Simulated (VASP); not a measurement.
# Ta2C (P-3m1) in VASP: further runs

The runs below take Ta2C through single point, with BEEF-vdW, vdW-DF-cx, PBE.

Program: VASP 6.6.1. These are calculated values, not measurements. Logs are shortened: lines on timing, memory, paths and dates and some standing lists are left out, and cuts for length are marked.

## (1) The crystal as given

It takes space group P-3m1 (No. 164, trigonal). The conventional cell has a = 3.106 Å, b = 3.106 Å, c = 4.946 Å, α = 90.00°, β = 90.00°, γ = 120.00°. Ta (site symmetry 3m) has 3 C at 2.18 Å as nearest neighbours. C (site symmetry -3m) has 6 Ta at 2.18 Å as nearest neighbours.

## (2) Single point, BEEF-vdW (atoms moved at random, drawn with an rms of 0.15 Å)

File run.py:

```python
from ase.calculators.vasp import Vasp
from ase.dft.bandgap import bandgap
from ase.io import read

atoms = read('Ta2C.cif')
calc = Vasp(
    directory='calc',
    xc='beef-vdw',
    pp='PBE',
    setups='recommended',
    prec='Accurate',
    encut=400,
    ediff=1e-06,
    ismear=-1,
    sigma=0.2,
    lreal=False,
    lasph=True,
    nelm=80,
    algo='Fast',
    isif=2,
    lwave=False,
    lcharg=False,
    kpts=[10, 10, 6],
    gamma=True,
)
atoms.calc = calc

print('energy (eV):', atoms.get_potential_energy())
print('free energy (eV):', atoms.get_potential_energy(force_consistent=True))
print('forces (eV/A):')
print(atoms.get_forces())
print('stress (eV/A^3, Voigt):', atoms.get_stress())
print('Fermi level (eV):', calc.get_fermi_level())
gap, top, bottom = bandgap(calc)
print('band gap (eV):', gap, 'from (spin, k, band)', top, 'to', bottom)
```

File Ta2C.cif:

```cif
data_Ta2C
_cell_length_a 3.10590000
_cell_length_b 3.10590000
_cell_length_c 4.94640000
_cell_angle_alpha 90.00000000
_cell_angle_beta 90.00000000
_cell_angle_gamma 120.00000000
_space_group_name_H-M_alt 'P1'
_space_group_name_Hall 'P 1'
_space_group_IT_number 1
loop_
_space_group_symop_operation_xyz
'x,y,z'
loop_
_atom_site_label
_atom_site_type_symbol
_atom_site_symmetry_multiplicity
_atom_site_Wyckoff_symbol
_atom_site_fract_x
_atom_site_fract_y
_atom_site_fract_z
_atom_site_occupancy
Ta1 Ta 1 a 0.6323500000 0.3055340000 0.7346750000 1
Ta2 Ta 1 a 0.3020900000 0.6327330000 0.2478320000 1
C1 C 1 a 0.0137680000 0.0064410000 -0.0143420000 1
```

Potentials or basis: VASP PAW PBE potentials, release 64 (Ta_pv, C).

Run with:

```bash
python run.py
```

The program printed:

```text
<dir> UserWarning: vdW has been enabled, however no location for the vdw_kernel.bindat file has been specified. Set ASE_VASP_VDW environment variable to copy the vdW kernel.
  warnings.warn(
energy (eV): -27.58742794
free energy (eV): -27.65212362
forces (eV/A):
[[ 1.03487574  0.83619975 -0.07089548]
 [ 0.52146324  0.96351419 -0.42869163]
 [-1.55633898 -1.79971394  0.49958711]]
stress (eV/A^3, Voigt): [-0.02836471 -0.0243432  -0.02281349 -0.00184435  0.01174647 -0.00570588]
Fermi level (eV): 6.3358982
band gap (eV): 0.0 from (spin, k, band) (None, None, None) to (None, None, None)
```

OUTCAR:

```text
ENCUT = 400.000000
   EDIFF = 1.00e-06
   GGA = BF
   PREC = Accurate
   ISIF = 2
   ISMEAR = -1
   NELM = 80
   LASPH = .TRUE.
   LREAL = .FALSE.

 ion  position               nearest neighbor table
   1  0.632  0.306  0.735-   3 2.08   3 2.22   3 2.26   2 2.99   2 3.01   2 3.01   2 3.09   2 3.11
                             2 3.12
   2  0.302  0.633  0.248-   3 2.13   3 2.21   3 2.31   1 2.99   1 3.01   1 3.01   1 3.09   1 3.11
                             1 3.12
   3  0.014  0.006  0.986-   1 2.08   2 2.13   2 2.21   1 2.22   1 2.26   2 2.31

  LATTYP: Found a hexagonal cell.
 ALAT       =     3.1059000000
 C/A-ratio  =     1.5925818603

  Lattice vectors:

 A1 = (   3.1059000000,   0.0000000000,   0.0000000000)
 A2 = (  -1.5529500000,   2.6897883016,   0.0000000000)
 A3 = (   0.0000000000,   0.0000000000,   4.9464000000)

Analysis of symmetry for initial positions (statically):
=====================================================================
 Subroutine PRICEL returns:
 Original cell was already a primitive cell.

 Routine SETGRP: Setting up the symmetry group for a
 hexagonal supercell.

 Subroutine GETGRP returns: Found  1 space group operations
 (whereof  1 operations were pure point group operations)
 out of a pool of 24 trial point group operations.

The static configuration has the point symmetry C_1 .

Analysis of symmetry for dynamics (positions and initial velocities):
=====================================================================
 Subroutine PRICEL returns:
 Original cell was already a primitive cell.

 Routine SETGRP: Setting up the symmetry group for a
 hexagonal supercell.

 Subroutine GETGRP returns: Found  1 space group operations
 (whereof  1 operations were pure point group operations)
 out of a pool of 24 trial point group operations.
[... 162 lines left out ...]
 non-spin polarized calculation
 RMM-DIIS sequential band-by-band and
  energy-cutoff  :      400.00
  volume of cell :       41.32
 maximum number of plane-waves:       768
   NGX = 11   NGY = 11   NGZ = 17

 number of electron      26.0000007 magnetization

 Free energy of the ion-electron system (eV)
  ---------------------------------------------------
  ext. energy  EPLUGINS =         0.00000000
  ---------------------------------------------------
  free energy    TOTEN  =       -27.65212362 eV

  energy without entropy =      -27.52273226  energy(sigma->0) =      -27.58742794

 E-fermi :   6.3359     XC(G=0): -13.0078

 val. band max:        6.3307750531   @ k =  -0.2000  -0.1000   0.3333
 cond. band min:       6.3380784880   @ k =  -0.1000   0.2000   0.0000
 fundamental gap:      0.0073034350
 Fermi energy:         6.3358981965

 k-point     1 :       0.0000    0.0000    0.0000
  band No.  band energies     occupation
      1     -28.7889      2.00000
      2     -28.1430      2.00000
      3     -28.1381      2.00000
      4     -28.0345      2.00000
      5     -28.0229      2.00000
      6     -27.9503      2.00000
[... 777 lines left out ...]
      4     -28.2714      2.00000
      5     -28.1652      2.00000
      6     -28.0782      2.00000
[... 9 lines left out ...]
     16       9.8661      0.00000
     17      11.2714      0.00000

 [... further k-points ...]

------------------------ aborting loop because EDIFF is reached ----------------------------------------

  FORCE on cell =-STRESS in cart. coord.  units (eV):
  Direction    XX          YY          ZZ          XY          YZ          ZX
  --------------------------------------------------------------------------------------
  -------------------------------------------------------------------------------------
  Total        1.1721225      1.0059405      0.9427280      0.2357858      0.0762188     -0.4854025
  in kB       45.4452798     39.0021082     36.5512473      9.1418378      2.9551397    -18.8199189
  external PRESSURE =      40.3328784 kB  Pullay stress =       0.0000000 kB

 VOLUME and BASIS-vectors are now :
 -----------------------------------------------------------------------------
  energy-cutoff  :      400.00
  volume of cell :       41.32
      direct lattice vectors                 reciprocal lattice vectors
     3.105900000  0.000000000  0.000000000     0.321967868  0.185888235  0.000000000
    -1.552950000  2.689788302  0.000000000     0.000000000  0.371776470  0.000000000
     0.000000000  0.000000000  4.946400000     0.000000000  0.000000000  0.202167233

 POSITION                                       TOTAL-FORCE (eV/Angst)
 -----------------------------------------------------------------------------------
      1.48954      0.82182      3.63400         1.034876      0.836200     -0.070895
     -0.04434      1.70192      1.22588         0.521463      0.963514     -0.428692
      0.03276      0.01732      4.87546        -1.556339     -1.799714      0.499587
 -----------------------------------------------------------------------------------
    total drift:                               -0.000338     -0.000599      0.000182

  FREE ENERGIE OF THE ION-ELECTRON SYSTEM (eV)
  ---------------------------------------------------
  free  energy   TOTEN  =       -27.6521236221 eV

  energy  without entropy=      -27.5227322572  energy(sigma->0) =      -27.58742794

Total vdW correction in eV:      2.8088640
```

INCAR:

```text
ENCUT = 400.000000
SIGMA = 0.200000
ZAB_VDW = -1.886700
EDIFF = 1.00e-06
ALGO = Fast
GGA = BF
PREC = Accurate
ISIF = 2
ISMEAR = -1
NELM = 80
LASPH = .TRUE.
LCHARG = .FALSE.
LUSE_VDW = .TRUE.
LWAVE = .FALSE.
LREAL = .FALSE.
```

Wall time 1.9 min (1 thread of Intel Xeon Platinum 8488C (Sapphire Rapids), shared host); peak memory 0.37 GiB.

The run converged, but some of its settings lie outside the range that counts as converged (typed here: ENCUT = 400; ISMEAR = -1; SIGMA = 0.2), so its numbers aren't taken as properties of the crystal.

What came out:

```
Free energy            : -27.6521 eV
Largest force          : 2.431 eV/Å
Band gap on the k mesh : none (metal or under the smearing width)
```

Caveat: the cutoff is under 1.25 times the usual one of these potentials, so pressure, stress and relaxed cells hold a basis-set (Pulay) error; the PAW data sets were made with another functional, which shifts forces and pressure a little.

## (3) Single point, vdW-DF-cx (volume scaled by 1.08)

File INCAR:

```
PREC = Accurate
ENCUT = 520
EDIFF = 1E-6
ISMEAR = -1
SIGMA = 0.1
LREAL = False
LASPH = True
NELM = 80
ALGO = Normal
ISIF = 2
LWAVE = False
LCHARG = False
GGA = CX
LUSE_VDW = True
AGGAC = 0.0
```

File Ta2C.cif:

```cif
data_Ta2C
_cell_length_a 3.18660858
_cell_length_b 3.18660858
_cell_length_c 5.07493501
_cell_angle_alpha 90.00000000
_cell_angle_beta 90.00000000
_cell_angle_gamma 120.00000000
_space_group_name_H-M_alt 'P-3m1'
_space_group_name_Hall '-P 3 2"'
_space_group_IT_number 164
loop_
_space_group_symop_operation_xyz
'x,y,z'
'-x,-y,-z'
'-y,x-y,z'
'y,-x+y,-z'
'-x+y,-x,z'
'x-y,x,-z'
'y,x,-z'
'-y,-x,z'
'x-y,-y,-z'
'-x+y,y,z'
'-x,-x+y,-z'
'x,x-y,z'
loop_
_atom_site_label
_atom_site_type_symbol
_atom_site_symmetry_multiplicity
_atom_site_Wyckoff_symbol
_atom_site_fract_x
_atom_site_fract_y
_atom_site_fract_z
_atom_site_occupancy
Ta1 Ta 2 d 0.6666666667 0.3333333333 0.7479900000 1
C1 C 1 a 0.0000000000 0.0000000000 0.0000000000 1
```

File KPOINTS:

```
Automatic mesh
0
Gamma
  10 10 5
```

File POSCAR:

```
Ta C 
 1.0000000000000000
     3.1866085800000001    0.0000000000000000    0.0000000000000000
    -1.5933042899999994    2.7596839821974570    0.0000000000000000
     0.0000000000000000    0.0000000000000000    5.0749350099999999
 Ta  C  
   2   1
Cartesian
  1.5933042901593311  0.9198946606404962  3.7960006381299003
 -0.0000000001593303  1.8397893215569610  1.2789343718700998
  0.0000000000000000  0.0000000000000000  0.0000000000000000
```

Potentials or basis: VASP PAW PBE potentials, release 64 (Ta_pv, C).

Run with:

```bash
ase convert -i cif -o vasp Ta2C.cif POSCAR
cat potpaw_PBE.64/Ta_pv/POTCAR potpaw_PBE.64/C/POTCAR > POTCAR
mpirun -np 1 vasp_std > vasp.out
```

It took 71 s on 1 thread of Intel Xeon Platinum 8488C (Sapphire Rapids), shared host; peak memory 0.35 GiB.

It converged, with:

```
Free energy            : -29.1367 eV
Pressure               : -19.3 GPa
Largest force          : 0.354 eV/Å
Band gap on the k mesh : none (metal or under the smearing width)
```

Forces in eV/Å, atoms in the order of the input:
```
Ta   0.000  0.000  0.354
Ta   0.000  0.000 -0.354
C    0.000  0.000  0.000
```

Stress tensor (GPa, compression positive):
```
-18.92   0.00   0.00
  0.00 -18.92   0.00
  0.00   0.00 -20.09
```

Levels at points of the mesh, in eV from the Fermi level:
| k point | band 11 | band 12 | band 13 | band 14 | band 15 | band 16 |
| --- | --- | --- | --- | --- | --- | --- |
| (0.00, 0.00, 0.00) | -3.16 | -0.01 | 0.45 | 0.45 | 1.01 | 1.01 |
| (0.50, 0.00, 0.00) | -3.37 | -1.76 | -0.38 | 2.97 | 3.09 | 4.11 |

Caveat: the PAW data sets were made with another functional, which shifts forces and pressure a little. The run has no spin-orbit coupling, so splittings on Ta are missing.

## (4) Single point, PBE

File INCAR:

```
PREC = Accurate
ENCUT = 350
EDIFF = 1E-6
ISMEAR = 0
SIGMA = 0.02
LREAL = False
LASPH = True
NELM = 80
ALGO = Fast
ISIF = 2
LWAVE = False
LCHARG = False
GGA = PE
NBANDS = 22
```

File KPOINTS:

```
Automatic mesh
0
Gamma
  4 4 2
```

File POSCAR:

```
Ta2C
1.0
    3.1059000000      0.0000000000      0.0000000000
   -1.5529500000      2.6897883016      0.0000000000
    0.0000000000      0.0000000000      4.9464000000
Ta C
2 1
Direct
    0.6666666667      0.3333333333      0.7479900000
    0.3333333333      0.6666666667      0.2520100000
    0.0000000000      0.0000000000      0.0000000000
```

Potentials or basis: VASP PAW PBE potentials, release 64 (Ta_sv_GW, C_GW).

Run with:

```bash
cat potpaw_PBE.64/Ta_sv_GW/POTCAR potpaw_PBE.64/C_GW/POTCAR > POTCAR
mpirun -np 1 vasp_std > vasp.out
```

Wall time 7.9 s (1 thread of AMD EPYC 9R45 (Zen 5), shared host); peak memory 0.1 GiB.

The run converged, but a check on its numbers failed (symmetry, net force, bounds or a known fault of this set-up), so they aren't taken as properties of the crystal.

Caveat: the k mesh is coarse (spacing up to 0.64 Å⁻¹), so the values aren't converged; the cutoff lies under the usual one of these potentials, so the numbers hold a large basis-set error.
